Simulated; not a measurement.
## ZnIn15P16: course of a relaxation

The calculation used an electronic-structure code, DFT PBE, scalar-relativistic, plane waves, PAW. (420 eV cutoff, 2×2×2 k-mesh, shifted by half a step, Gaussian smearing of 0.02 eV, no spin polarisation)

What was changed: Zn on a In site (Wyckoff letter a), charge -1, atoms relaxed at the host's cell.

In a supercell of 32 atoms the defect feels its periodic images.

Spin polarisation was left out.

Command:

```bash
dft run input.yaml --threads 4 --pin off --max-ram 8192MiB --backend cpu --events-out ev --progress --plain --runs-dir out
```

Input:

```yaml
crystal:
  lattice:
    - [-5.9597880371, -5.9597880371, 5.9597880371]
    - [5.9597880371, -5.9597880371, -5.9597880371]
    - [5.9597880371, 5.9597880371, 5.9597880371]
  atoms:
    - { symbol: Zn, position: [0.2557430396, 0.0055637099, 0.7551407463] }
    - { symbol: In, position: [0.0016727145, 0.0007481316, -0.0035052967] }
    - { symbol: In, position: [0.4963376133, 0.7519413423, 0.7504211962] }
    - { symbol: In, position: [0.2502499435, 0.7520521154, -0.0035649878] }
    - { symbol: In, position: [0.004266913, 0.7547672482, 0.2558335687] }
    - { symbol: In, position: [0.7502539433, 0.0007624781, 0.2504256574] }
    - { symbol: In, position: [0.4962734013, 0.0007076279, 0.5015731593] }
    - { symbol: In, position: [0.001618725, 0.2468776595, 0.7504306014] }
    - { symbol: In, position: [0.7501920153, 0.5007450371, 0.7503543116] }
    - { symbol: In, position: [0.4993019924, 0.4956059435, -0.0005482339] }
    - { symbol: In, position: [0.2502137357, 0.5007524436, 0.2503601288] }
    - { symbol: In, position: [0.0042347936, 0.5061850613, 0.5043662262] }
    - { symbol: In, position: [0.7557581992, 0.75460463, 0.5042522407] }
    - { symbol: In, position: [0.7451865439, 0.249758378, -0.0005839986] }
    - { symbol: In, position: [0.4991967827, 0.2497097124, 0.2452231594] }
    - { symbol: In, position: [0.2502285243, 0.2467410174, 0.5016162694] }
    - { symbol: P, position: [0.2488307896, 0.7643107464, 0.7489323639] }
    - { symbol: P, position: [0.0008285093, 0.7512939844, 1.0016291556] }
    - { symbol: P, position: [0.499368769, 0.5010371216, 0.7503716267] }
    - { symbol: P, position: [0.2502641146, 0.5011763376, 0.9996433032] }
    - { symbol: P, position: [-0.0011038425, 0.5000932928, 0.249738652] }
    - { symbol: P, position: [0.7495616582, 0.7494074319, 0.2496779746] }
    - { symbol: P, position: [0.5014704349, 0.7513633433, 0.5010564389] }
    - { symbol: P, position: [0.0102140872, -0.0032898116, 0.7452476291] }
    - { symbol: P, position: [0.7505481532, 0.2498952823, 0.7503567382] }
    - { symbol: P, position: [0.4874786489, 0.2383612581, 0.9874542392] }
    - { symbol: P, position: [0.2502320398, 0.2499888222, 0.2508261242] }
    - { symbol: P, position: [0.0008603513, 0.2519539255, 0.501015663] }
    - { symbol: P, position: [0.7495304063, 0.4999801462, 0.4990288498] }
    - { symbol: P, position: [0.7506516506, 0.0007122723, 0.9996029824] }
    - { symbol: P, position: [0.499415266, 0.0007150484, 0.2507864294] }
    - { symbol: P, position: [0.2514400863, 0.0056235551, 0.5189395662] }
  host:
    lattice:
      - [0.0, 2.9798940186, 2.9798940186]
      - [2.9798940186, 0.0, 2.9798940186]
      - [2.9798940186, 2.9798940186, 0.0]
    atoms:
      - { symbol: In, position: [0.0, 0.0, 0.0] }
      - { symbol: P, position: [0.75, 0.75, 0.75] }
total_charge: -1
basis:
  ecutwfc: 420
  xc_grid: 2
kpoints:
  mp_grid: { grid: [2, 2, 2], shift: [0.5, 0.5, 0.5] }
hamiltonian:
  xc: pbe
scf:
  occupations: { method: gaussian, width: 0.02 }
output:
  forces: true
  stress: false
  eigenvalues: true
  charged_corrections:
    defect_position: [0.25, 0.0, 0.75]
    epsilon: [[15.0787, 0.0, 0.0], [0.0, 15.0787, 0.0], [0.0, 0.0, 15.0787]]
  write_density: true
  write_potential: true
  elf: true
  volumetric_format: npy
relax:
  adjacent_minimum: "off"
  f_tol: 0.025
  max_steps: 45
```

F is the free energy.

Steps:

```tsv
step	F − F(1) (eV)	largest force component (eV/Å)
1	0.0000	0.422
2	-0.0237	0.206
3	-0.0349	0.004
4	-0.0349	0.004
```

Relaxed structure:

```cif
data_structure
_symmetry_space_group_name_H-M 'P 1'
_symmetry_Int_Tables_number 1
_cell_length_a 10.3227
_cell_length_b 10.3227
_cell_length_c 10.3227
_cell_angle_alpha 109.471
_cell_angle_beta 109.471
_cell_angle_gamma 109.471
_cell_volume 846.74
loop_
_atom_site_label
_atom_site_type_symbol
_atom_site_fract_x
_atom_site_fract_y
_atom_site_fract_z
_atom_site_occupancy
Zn1 Zn 0.25053 0.00105 0.75060 1
In1 In 0.00090 0.00092 0.99535 1
In2 In 0.49517 0.75154 0.75048 1
In3 In 0.25029 0.75154 0.99535 1
In4 In 0.00535 0.75600 0.25625 1
In5 In 0.75034 0.00098 0.25052 1
In6 In 0.49519 0.00092 0.50109 1
In7 In 0.00092 0.24577 0.75047 1
In8 In 0.75034 0.50098 0.75053 1
In9 In 0.49965 0.49518 0.99982 1
In10 In 0.25036 0.50096 0.25052 1
In11 In 0.00542 0.50672 0.50562 1
In12 In 0.75617 0.75616 0.50571 1
In13 In 0.74459 0.25031 0.99986 1
In14 In 0.49965 0.25030 0.24477 1
In15 In 0.25029 0.24574 0.50110 1
P1 P 0.25032 0.76489 0.75050 1
P2 P 0.00119 0.75183 0.00181 1
P3 P 0.49941 0.50129 0.75045 1
P4 P 0.25029 0.50131 0.99960 1
P5 P 0.99906 0.50053 0.25010 1
P6 P 0.74987 0.74967 0.25011 1
P7 P 0.50163 0.75183 0.50139 1
P8 P 0.01440 0.00100 0.75057 1
P9 P 0.75071 0.25006 0.75047 1
P10 P 0.48646 0.23707 0.98664 1
P11 P 0.25028 0.25005 0.25089 1
P12 P 0.00121 0.25224 0.50138 1
P13 P 0.74991 0.50058 0.49925 1
P14 P 0.75069 0.00093 0.99962 1
P15 P 0.49943 0.00092 0.25086 1
P16 P 0.25031 0.00088 0.51441 1
```

The run converged. The run took 2.2 min on 4 threads of Intel(R) Xeon(R) Processor @ 2.10GHz (Emerald Rapids) (shared host), peak memory 2.9 GiB.